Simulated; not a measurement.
# Na2S (P6_3/mmc): exact exchange against the cheap answer

How far do hybrid functionals move Na2S (P6_3/mmc) from its cheap description, and at what price?

Computed with an electronic-structure code (DFT at several levels, plane waves, PAW, unless a step's input says otherwise).

1 further run of the same task is left out (it didn't finish). Runs told in other sessions of the task aren't counted.

## Step 1: The structure to begin with

It takes space group P6_3/mmc (No. 194, hexagonal). Conventional cell: a = 4.439 Å, b = 4.439 Å, c = 5.784 Å, α = 90.00°, β = 90.00°, γ = 120.00°. Na (site symmetry -3m) has 8 Na at 2.89 to 2.94 Å and 6 S at 2.94 Å in its first shell of neighbours. Around Na (site symmetry -6m2) lie 5 S at 2.56 to 2.89 Å and 6 Na at 2.94 Å. Around S (site symmetry -6m2) lie 11 Na at 2.56 to 2.94 Å.

Structure file:

```cif
data_structure
_symmetry_space_group_name_H-M 'P6_3/mmc'
_symmetry_Int_Tables_number 194
_cell_length_a 4.4387
_cell_length_b 4.4387
_cell_length_c 5.7842
_cell_angle_alpha 90.000
_cell_angle_beta 90.000
_cell_angle_gamma 120.000
_cell_volume 98.69
loop_
_atom_site_label
_atom_site_type_symbol
_atom_site_symmetry_multiplicity
_atom_site_Wyckoff_symbol
_atom_site_fract_x
_atom_site_fract_y
_atom_site_fract_z
_atom_site_occupancy
Na1 Na 2 a 0.00000 0.00000 0.00000 1
Na2 Na 2 d 0.33333 0.66667 0.75000 1
S1 S 2 c 0.33333 0.66667 0.25000 1
```

An earlier run on this cell at PBE gave 10.52 GPa at 16.449 Å³/atom (6×6×4 mesh), mesh gap 2.46 eV. The cell is compressed at this level.

All runs below keep this geometry.

Levels to run, all on a 4×4×2 mesh: PBE; PBE0 form (fraction 1/ε∞); PBE0 form (fraction 0.4); B3LYP. Hardware: 4 threads of Arm Neoverse V1, shared host.

## Step 2: PBE

Contents of input.yaml:

```yaml
crystal:
  lattice:
    - [4.4386880047, 0.0, 0.0]
    - [-2.2193440023, 3.8440165716, 0.0]
    - [0.0, 0.0, 5.7841544225]
  atoms:
    - { symbol: Na, position: [0.0, 0.0, 0.0] }
    - { symbol: Na, position: [0.0, 0.0, 0.5] }
    - { symbol: Na, position: [0.3333333333, 0.6666666667, 0.75] }
    - { symbol: Na, position: [0.6666666667, 0.3333333333, 0.25] }
    - { symbol: S, position: [0.3333333333, 0.6666666667, 0.25] }
    - { symbol: S, position: [0.6666666667, 0.3333333333, 0.75] }
basis:
  ecutwfc: 420
  ecutrho_ratio: 4
kpoints:
  mp_grid: { grid: [4, 4, 2] }
hamiltonian:
  xc: pbe
scf:
  occupations: { method: gaussian, width: 0.05 }
output:
  forces: true
  stress: true
  eigenvalues: true
  populations: true
  write_density: true
  write_potential: true
  elf: true
  volumetric_format: npy
```

The run is started by

```bash
dft run input.yaml --threads 4 --pin off --max-ram 8192MiB --backend cpu --events-out ev --progress --plain --runs-dir out
```

What it wrote, shortened:

```text
Warning: RAYON_NUM_THREADS=4 ignored (pool sized by the plan → 4); use --threads N
[...]
Pseudopotentials: kind: paw
Pseudopotential: Na, paw, valence charge 9, recommended cutoff 420 eV (normal), Na.paw
Pseudopotential: S, paw, valence charge 6, recommended cutoff 420 eV (normal), S.paw
Functional definition: PBE
[...]
Crystal: 6 atoms, lattice volume = 98.692 Å³
Basis set: ecut = 420 eV, 1945 PW (Γ), exchange–correlation on 60×60×80 points (8 copies of the dense FFT grid, shifted against one another)
Bands: 30, of which v1, the nominal top of the filled ones, is band 24 counted from 1 (23 counted from 0)
Symmetry: 24 space group operations
Space group: P63/mmc (ITA 194), of the structure as read, at distance tolerance 4.6e-5 Å
[...]
  atom   2  Na     0.00000000    -0.00000000     0.00000000
  atom   3  Na     0.00000000     0.00000000    -0.00000000
  atom   4  Na    -0.00000000    -0.00000000     0.00000000
  atom   5  S     -0.00000000    -0.00000000    -0.00000000
  atom   6  S      0.00000000     0.00000000     0.00000000
[...]
--- Stress (GPa, compression-positive) ---
       10.528240      -0.000000       0.000000
       -0.000000      10.528240       0.000000
        0.000000       0.000000      10.480118
  P = ⅓ Tr σ = 10.5122 GPa (105.122 kbar)
--- Band table (eV; the first three rows and the last of 8) ---
[...]
--- Löwdin populations: 6 sites ---
  site symbol       q [e]
     0     Na      8.3526
     1     Na      8.3526
     2     Na      8.3582
     3     Na      8.3582
     4      S      7.1909
     5      S      7.1909
  spilling = 0.004099 (of n_electrons = 48.000000)
```

Wall time 0.87 s (4 threads of Arm Neoverse V1, shared host); peak memory 0.35 GiB.

Read off: volume 16.449 Å³/atom, pressure 10.51 GPa, gap on the mesh 2.46 eV.

Density in a lattice plane of the grid's cell (edges 4.44 and 5.78 Å, at 0.333 of the third edge), which holds Na and S.

Ten even steps from ' ' (0.04 e/Å³) to '@' (18.60 e/Å³):
```
                                    
                                    
                                    
                                    
                                    
                                    
                                    
                                    
                                    
                                    
                                    
                                    
                        ..          
                    ..==**==..      
                    ::##@@##::      
                    ..==**==..      
                      ......        
                                    
                                    
                                    
```
Columns run along the first of these edges and rows up along the second, over one cell in 18 and 20 even steps from the bottom left corner. Atoms in the plane (fractional): Na at (0.67, 0.25), S at (0.67, 0.75).

ELF in the same plane.

Ten even steps from ' ' (0.01) to '@' (0.87):
```
            ..::++##%%@@@@@@%%##++::
::          ::**%%@@@@@@@@@@@@@@%%++
==..      ..==##@@@@@@%%%%%%@@@@@@##
++..      ::++%%@@@@%%==::==%%@@@@%%
**::      ::++%%@@@@**..  ..##@@@@%%
++..      ::++%%@@@@%%==::==%%@@@@%%
==..      ..==%%@@@@@@@@%%@@@@@@@@##
::          ::++%%@@@@@@@@@@@@@@%%++
            ..::++##%%@@@@@@%%##++::
              ..::--==++++++==--::..
  ............                      
::--======--::..      ......      ..
==**######**==..  ..==******==    ..
++%%%%%%%%##++..  --**++==++**--  ..
**%%@@@@@@%%++..  ==**==::==**==  ..
++%%%%%%%%##++..  --**++==++**--  ..
==**######**==..  ..==******==    ..
::--======--::..      ......      ..
  ............                      
                ::--==++++++==--..  
```
Columns run along the first of these edges and rows up along the second, over one cell in 18 and 20 even steps from the bottom left corner. Atoms in the plane (fractional): Na at (0.67, 0.25), S at (0.67, 0.75).

Both are smooth fields of the valence electrons: close to the nuclei they are not physical.

Outside the cores ELF peaks at 0.88 in the shell around S, 0.9 Å from S.

## Step 3: PBE0 form (fraction 1/ε∞)

Edit input.yaml of step 2 so:

```diff
@@ -12,2 +12,3 @@
     - { symbol: S, position: [0.6666666667, 0.3333333333, 0.75] }
+  host: atoms
 basis:
@@ -18,5 +19,9 @@
 hamiltonian:
-  xc: pbe
+  xc:
+    exchange: pbe
+    correlation: pbe
+    exx: { coeff: inverse_dielectric }
 scf:
   occupations: { method: gaussian, width: 0.05 }
+  n_extra_bands: 15
 output:
@@ -26,2 +31,3 @@
   populations: true
+  dos: { projected: true, de: 0.02 }
   write_density: true
```

The run is started by

```bash
dft run input.yaml --threads 4 --pin off --max-ram 8192MiB --backend cpu --events-out ev --progress --plain --runs-dir out
```

What it wrote:

```text
Warning: output.stress: scf.convergence.dr2_threshold = 1e-7 eV (the SCF's general default) is looser than the 6e-10 eV advised for a printed stress (1e-10 eV for each atom of the cell: 6). What an SCF threshold leaves in a stress goes as its square root, and in the free energy as the threshold itself, and one threshold admits the most on a small cell: of the crystals measured, under no hybrid functional and no lock of the moments, on runs that ended without the residual-converged pass, on stresses that held no estimate of that error, the worst erred by over 100 MPa in a component at 1e-7 eV an atom and by under 5 at 1e-10. Set scf.convergence.dr2_threshold to 6e-10 eV or tighter. The threshold is an SCF's pass mark: one that does not reach it within its budget of iterations ends unconverged, or closes short of it on a stop that the run arms, and scf.convergence.dr2_threshold's page says what that costs each kind of run
Warning: output.stress: scf.exx.energy_threshold = 1e-6 eV is looser than the 6e-8 eV advised for a stress under a hybrid functional (1e-8 eV for each atom of the cell: 6). Every SCF of the exchange loop can meet its threshold on dr2 while the loop round them stops early: no threshold on dr2 bounds what that leaves in the stress. Set scf.exx.energy_threshold to 6e-8 eV or tighter. The threshold is the loop's pass mark: a loop that does not reach it within its budget of cycles ends unconverged, and scf.exx.energy_threshold's page has the law
Warning: RAYON_NUM_THREADS=4 ignored (pool sized by the plan → 4); use --threads N
scf.n_extra_bands = 15 over 24 filled bands (N_el = 48.0): the run solves 39 bands
the fraction of exact exchange is that of a crystal of Na4S2
Engine: dft, aarch64-unknown-linux-gnu
[... 3 set-up lines as earlier in the session ...]
Functional definition: unnamed
  parameter a_1 = 0.25
  exchange = (1 - a_1)*pbe_x + a_1*exact_x
  correlation = pbe_c
  a weight of exact exchange comes from the crystal, and the text's number only plans the run
Solving k-mesh 6×6×4 for the fraction of exact exchange
ε∞ on k-mesh 6×6×4 of a primitive cell, without crystal.supercell, crystal.defects and total_charge: xx 4.0101, yy 4.0101, zz 4.0877; 3/Tr ε∞, of that cell with its empty space = 0.24777254117922773; solved inside the basis of its states, on 6×6×4 points, each entry to 0.0119, at a least direct gap of 2.457 eV
Crystal: 6 atoms, lattice volume = 98.692 Å³
Basis set: ecut = 420 eV, 1945 PW (Γ), exchange–correlation on 60×60×80 points (8 copies of the dense FFT grid, shifted against one another)
Bands: 39, of which v1, the nominal top of the filled ones, is band 24 counted from 1 (23 counted from 0)
[... 2 set-up lines as earlier in the session ...]
k-points: 8 of 32
Non-local potential: Na, projectors of the file, l = 0: 3, l = 1: 2, l = 2: 1
Non-local potential: S, projectors of the file, l = 0: 2, l = 1: 2, l = 2: 2
PAW form: soft (Blöchl's): semilocal exchange-correlation on the pseudo side does not see the compensation charge
PAW frozen core: Na, regenerated for the run's functional, and the local potential with it (the file was generated under x = pbe(κ = 0.804, μ = 0.2195149727645171), c = pbe(β = 0.06672455060314922))
PAW frozen core: S, regenerated for the run's functional, and the local potential with it (the file was generated under x = pbe(κ = 0.804, μ = 0.2195149727645171), c = pbe(β = 0.06672455060314922))
PAW one-centre angular grid: Na, 110 points (default); XC on 64 Gauss nodes
PAW one-centre angular grid: S, 110 points (default); XC on 64 Gauss nodes
Initial density: superposition of atomic densities (neutral atoms: chi_scale 0, normalization atom), corrected by the library's trained network
Initial wavefunctions: pseudopotential atomic-orbital guess
Functional: x = pbe(κ = 0.804, μ = 0.2195149727645171), c = pbe(β = 0.06672455060314922), warm-up for x = 0.7522274588207722 pbe(κ = 0.804, μ = 0.2195149727645171) + 0.24777254117922773 exact, c = pbe(β = 0.06672455060314922)
SCF iter   1: F=—  HF=-7754.974805 eV  |F-HF|=—  |Δ(HF+E_count)|=         —  Δρ=1.70e-3  dr2=5.69e-3  ethr=1.77e-3  ⟨swp⟩=9.4  Hψ=1445  notcnv=0
preconditioner: auto → none  [insulator: Δε(μ)=2.416 eV  Ē_g=13.030 eV  σ=0.050 eV  W_gap=1.00  n_scr=22 (ndim 8)  ℏωp=15.0 eV  f_vac=0.000  D(μ)=0.00/eV (n_scr^D=0)]
SCF iter   2: F=—  HF=-7754.973545 eV  |F-HF|=—  |Δ(HF+E_count)|=   1.26e-3  Δρ=6.78e-4  dr2=9.24e-4  ethr=1.18e-5  ⟨swp⟩=4.1  Hψ=642  notcnv=0  defer=1
iter 3 solved again at ethr=3.50e-8 eV; its pass at ethr=1.93e-6 eV (dr2=1.68e-5 eV) is discarded
SCF iter   3: F=-7754.973350 eV  HF=-7754.973356 eV  |F-HF|=6.04e-6  |Δ(HF+E_count)|=   1.89e-4  Δρ=1.56e-4  dr2=1.54e-5  ethr=3.50e-8  ⟨swp⟩=3.0  Hψ=1139  notcnv=0
SCF 1 stopped early in 3 iterations: F = -7754.973350 eV  dr2 = 1.54e-5
Initial density: handed on by an earlier stage of this run
Initial wavefunctions: those handed on with the density
Functional: x = 0.7522274588207722 pbe(κ = 0.804, μ = 0.2195149727645171) + 0.24777254117922773 exact, c = pbe(β = 0.06672455060314922)
Frozen-core exchange: fock
SCF iter   1: F=—  HF=-7758.040543 eV  |F-HF|=—  |Δ(HF+E_count)|=         —  Δρ=5.81e-3  dr2=1.76e-2  ethr=3.20e-7  ⟨swp⟩=8.4  Hψ=1523  notcnv=0
preconditioner: auto → none  [insulator: Δε(μ)=4.153 eV  Ē_g=15.479 eV  σ=0.050 eV  W_gap=1.00  n_scr=22 (ndim 8)  ℏωp=15.0 eV  f_vac=0.000  D(μ)=0.00/eV (n_scr^D=0)]
SCF iter   2: F=—  HF=-7758.029952 eV  |F-HF|=—  |Δ(HF+E_count)|=   1.06e-2  Δρ=1.33e-3  dr2=2.36e-3  ethr=3.20e-7  ⟨swp⟩=4.0  Hψ=837  notcnv=0
SCF iter   3: F=—  HF=-7758.038076 eV  |F-HF|=—  |Δ(HF+E_count)|=   8.12e-3  Δρ=8.49e-4  dr2=5.74e-4  ethr=3.20e-7  ⟨swp⟩=4.0  Hψ=762  notcnv=0
SCF iter   4: F=—  HF=-7758.037899 eV  |F-HF|=—  |Δ(HF+E_count)|=   1.78e-4  Δρ=2.07e-4  dr2=4.24e-5  ethr=3.20e-7  ⟨swp⟩=3.0  Hψ=675  notcnv=0
SCF iter   5: F=—  HF=-7758.037989 eV  |F-HF|=—  |Δ(HF+E_count)|=   9.06e-5  Δρ=7.61e-5  dr2=9.95e-6  ethr=5.87e-8  ⟨swp⟩=3.1  Hψ=598  notcnv=0
SCF iter   6: F=-7758.037997 eV  HF=-7758.037988 eV  |F-HF|=9.30e-6  |Δ(HF+E_count)|=   1.44e-6  Δρ=8.08e-6  dr2=1.39e-6  ethr=1.79e-8  ⟨swp⟩=3.1  Hψ=634  notcnv=0
SCF 2 stopped early in 6 iterations: F = -7758.037997 eV  dr2 = 1.39e-6
hybrid outer 1: dexx = +9.102e-3 eV, tail = 2.67e-5 eV
Frozen-core exchange: fock
SCF iter   1: F=—  HF=-7758.037848 eV  |F-HF|=—  |Δ(HF+E_count)|=         —  Δρ=6.51e-5  dr2=2.93e-6  ethr=2.78e-7  ⟨swp⟩=5.6  Hψ=760  notcnv=0
preconditioner: auto → none  [insulator: Δε(μ)=4.204 eV  Ē_g=15.487 eV  σ=0.050 eV  W_gap=1.00  n_scr=22 (ndim 8)  ℏωp=15.0 eV  f_vac=0.000  D(μ)=0.00/eV (n_scr^D=0)]
SCF iter   2: F=—  HF=-7758.037847 eV  |F-HF|=—  |Δ(HF+E_count)|=   1.20e-6  Δρ=7.94e-6  dr2=6.86e-8  ethr=4.66e-9  ⟨swp⟩=3.0  Hψ=693  notcnv=0
SCF iter   3: F=—  HF=-7758.037847 eV  |F-HF|=—  |Δ(HF+E_count)|=   3.03e-7  Δρ=6.54e-6  dr2=2.55e-8  ethr=2.72e-11  ⟨swp⟩=4.5  Hψ=974  notcnv=0  defer=2
SCF iter   4: F=-7758.037847 eV  HF=-7758.037847 eV  |F-HF|=1.87e-10  |Δ(HF+E_count)|=   1.60e-8  Δρ=5.40e-7  dr2=5.72e-10  ethr=2.72e-11  ⟨swp⟩=3.0  Hψ=662  notcnv=0
SCF 3 converged in 4 iterations: F = -7758.037847 eV  dr2 = 5.72e-10
  Residual-converged pass: ⟨swp⟩=2.6  Hψ=503  notcnv=0  max |occ|·‖R‖ = 2.4e-6 eV (tolerance 2.4e-6 eV)  dr2=5.68e-10  dr2_onsite=1.32e-10  max |Δocc| = 0.0e0
hybrid outer 2: dexx = +2.981e-7 eV, tail = 1.01e-8 eV, Δε = 2.82e-3 eV (about 7.94e-5 eV left of the loop's levels)
hybrid SCF converged: 2 outer / 10 inner (+3 warm-up), last move |dexx| = 2.98e-7 eV, tail = 1.01e-8 eV
Stability not checked: this state was not tested for a lower state beside it, because the functional holds exact exchange (a hybrid, or Hartree-Fock), whose exchange loop this test does not read (fock_operator; see scf.lower_state_search)
Free energy (F): -7758.037847 eV
Frozen-core exchange: fock
Harris-Foulkes:  -7758.037847 eV  (|F-HF|=1.87e-10)
Internal energy: -7758.037847 eV  (E = F + TS)
E sigma→0 (E₀):  -7758.037847 eV
Fermi energy:    6.909203 eV
--- Per-component energies (eV) ---
  E_band       = -900.101276
  E_kinetic    = 708.732194
  E_local      = -4946.162805  (includes V_loc(G=0)·N_el)
  E_nonlocal   = 519.370474
  E_hartree    = 1760.490981
  E_xc         = -275.456409
  E_vxc        = -297.257195  (∫ρ·V_xc dr)
  E_exx        = -213.584276  (= α·E_x^exact, valence–valence)
  E_paw        = -2123.493166  (= ΣΔE_a)
  E_vpaw       = 21.401588  (= ΣTr[D̂ρ^β])
  E_aug_tail   = -0.000114  (compensation charges beyond the density's cutoff)
  E_ewald      = -3187.630339
  E_core_change = -0.304386  (= ΣΔE_core)
  E_smearing   = -0.000000  (= −TS)
  E_closure    = -0.000000  (closes the sum)
  Σ components = -7758.037847   (vs F -7758.037847, Δ=-9.09e-13)
--- Forces (eV/Å), atoms counted from 1 ---
  atom   1  Na     0.00000000    -0.00000000     0.00000000
  atom   2  Na     0.00000000     0.00000000     0.00000000
  atom   3  Na     0.00000000     0.00000000     0.00000000
  atom   4  Na    -0.00000000    -0.00000000    -0.00000000
  atom   5  S     -0.00000000    -0.00000000     0.00000000
  atom   6  S      0.00000000     0.00000000    -0.00000000
  max |Σ_I F_I| component: 1.39e-17 eV/Å
--- Stress (GPa, compression-positive) ---
        9.330602      -0.000000       0.000000
       -0.000000       9.330602      -0.000000
        0.000000      -0.000000       9.652360
  P = ⅓ Tr σ = 9.4379 GPa (94.379 kbar)
--- Band table (eV; the first three rows and the last of 8) ---
  k-point 0: bands = ["-51.0558", "-51.0382", "-50.1242", "-50.1232", "-21.4041", "-21.2363", "-21.2363", "-21.2030", "-21.2030", "-21.2000", "-20.3575", "-20.3575", "-20.3415", "-20.3415", "-20.3219", "-20.2911", "-8.1403", "-7.1507", "1.3909", "3.0082", "3.0082", "3.7323", "3.7323", "4.8073", "9.0111", "10.6025", "13.0203", "13.0203", "13.8676", "13.8676", "14.1327", "14.1327", "14.4508", "16.5574", "16.5574", "16.6611", "18.0304", "20.4244", "22.1850"]
  k-point 1: bands = ["-51.0470", "-51.0470", "-50.1237", "-50.1237", "-21.3026", "-21.3026", "-21.2197", "-21.2197", "-21.2197", "-21.2197", "-20.3494", "-20.3494", "-20.3494", "-20.3494", "-20.3072", "-20.3072", "-7.6675", "-7.6675", "2.7096", "2.7096", "3.3531", "3.3531", "3.3531", "3.3531", "10.5880", "10.5880", "12.6684", "12.6684", "12.6684", "12.6684", "14.7883", "14.7883", "17.5211", "17.5211", "17.5211", "17.5211", "19.2796", "19.2796", "20.2176"]
  k-point 2: bands = ["-51.0555", "-51.0381", "-50.1242", "-50.1233", "-21.4066", "-21.2402", "-21.2393", "-21.2096", "-21.2035", "-21.1992", "-20.3575", "-20.3551", "-20.3546", "-20.3442", "-20.3136", "-20.2948", "-7.8870", "-7.1579", "1.8062", "2.1197", "2.7432", "2.8756", "3.7782", "4.2897", "10.4868", "11.3802", "12.5673", "13.0928", "13.3411", "13.3485", "13.9851", "15.1287", "15.6984", "16.2730", "18.2819", "19.0334", "19.7793", "20.7749", "21.1685"]
  k-point 7: bands = ["-51.0466", "-51.0466", "-50.1237", "-50.1237", "-21.3049", "-21.3049", "-21.2322", "-21.2322", "-21.2215", "-21.2215", "-20.3607", "-20.3607", "-20.3524", "-20.3524", "-20.3006", "-20.3006", "-7.3690", "-7.3690", "1.4375", "1.4375", "2.4854", "2.4854", "4.0397", "4.0397", "11.5378", "11.5378", "13.0790", "13.0790", "14.0264", "14.0264", "14.9231", "14.9231", "16.8230", "16.8230", "18.0544", "18.0544", "19.5069", "19.5069", "20.8289"]
--- Löwdin populations: 6 sites ---
  site symbol       q [e]
     0     Na      8.3333
     1     Na      8.3333
     2     Na      8.3469
     3     Na      8.3469
     4      S      7.2208
     5      S      7.2208
  spilling = 0.004124 (of n_electrons = 48.000000)
```

It took 41 s on 4 threads of Arm Neoverse V1, shared host; peak memory 0.94 GiB.

In short: volume 16.449 Å³/atom, pressure 9.44 GPa, gap on the mesh 4.20 eV.

The program took the fraction 0.248 from ε∞ = 4.04 (mean of the diagonal).

The density of states, summed over windows 1 eV wide (valence-band top at zero):

| from | to | total | S 3p | Na 3s | S 3s |
| --- | --- | --- | --- | --- | --- |
| -7 | -6 | 0.00 | 0.00 | 0.00 | 0.00 |
| -6 | -5 | 0.00 | 0.00 | 0.00 | 0.00 |
| -5 | -4 | 0.00 | 0.00 | 0.00 | 0.00 |
| -4 | -3 | 2.17 | 1.69 | 0.41 | 0.03 |
| -3 | -2 | 3.56 | 3.12 | 0.32 | 0.05 |
| -2 | -1 | 4.26 | 4.05 | 0.08 | 0.02 |
| -1 | 0 | 2.01 | 1.96 | 0.01 | 0.00 |
| 0 | 1 | 0.00 | 0.00 | 0.00 | 0.00 |
| 1 | 2 | 0.00 | 0.00 | 0.00 | 0.00 |
| 2 | 3 | 0.00 | 0.00 | 0.00 | 0.00 |
| 3 | 4 | 0.00 | 0.00 | 0.00 | 0.00 |
| 4 | 5 | 0.02 | 0.00 | 0.01 | 0.01 |
| 5 | 6 | 0.64 | 0.07 | 0.39 | 0.09 |
| 6 | 7 | 3.34 | 0.29 | 2.29 | 0.17 |
| 7 | 8 | 0.59 | 0.03 | 0.34 | 0.02 |

The projection uses the shells of the potentials' files: it has no valence p orbitals on Na, so such weight is missing from the shares.

Density in a lattice plane of the grid's cell (edges 4.44 and 5.78 Å, at 0.333 of the third edge), which holds Na and S.

Ten even steps from ' ' (0.04 e/Å³) to '@' (18.64 e/Å³):
```
                                    
                                    
                                    
                                    
                                    
                                    
                                    
                                    
                                    
                                    
                                    
                                    
                        ..          
                    ..==**==..      
                    ::##@@##::      
                    ..==**==..      
                      ......        
                                    
                                    
                                    
```
Columns run along the first of these edges and rows up along the second, over one cell in 18 and 20 even steps from the bottom left corner. Atoms in the plane (fractional): Na at (0.67, 0.25), S at (0.67, 0.75).

ELF in the same plane.

Ten even steps from ' ' (0.01) to '@' (0.87):
```
            ..::++##%%@@@@@@%%##++::
::          ::**%%@@@@@@@@@@@@@@%%**
++..      ..++%%@@@@@@%%%%%%@@@@@@%%
**::      ::++%%@@@@%%==::==%%@@@@%%
**::      ::**@@@@@@**..  ..##@@@@@@
**::      ::++%%@@@@%%==::==%%@@@@%%
++..      ..++%%@@@@@@@@%%@@@@@@@@%%
::          ::**%%@@@@@@@@@@@@@@%%**
            ..::++##%%@@@@@@%%##++::
                ::--==++++++==--::  
  ..........                        
::--========::..      ......      ..
++**######**++..  ..==******==    ..
**%%%%@@%%%%++..  --**++==++**--  ..
**%%@@@@@@%%**..  ==**==::==**==  ..
**%%%%@@%%%%++..  --**++++++**--  ..
++**######**==..  ..==******==    ..
::--========::..      ......      ..
  ............                      
                ::--++++++++++--::  
```
Columns run along the first of these edges and rows up along the second, over one cell in 18 and 20 even steps from the bottom left corner. Atoms in the plane (fractional): Na at (0.67, 0.25), S at (0.67, 0.75).

Both are smooth fields of the valence electrons: close to the nuclei they are not physical.

The highest ELF values outside the cores: 0.88 in the shell around S, 0.9 Å from S.

(Part 1 of 3 ends here.)
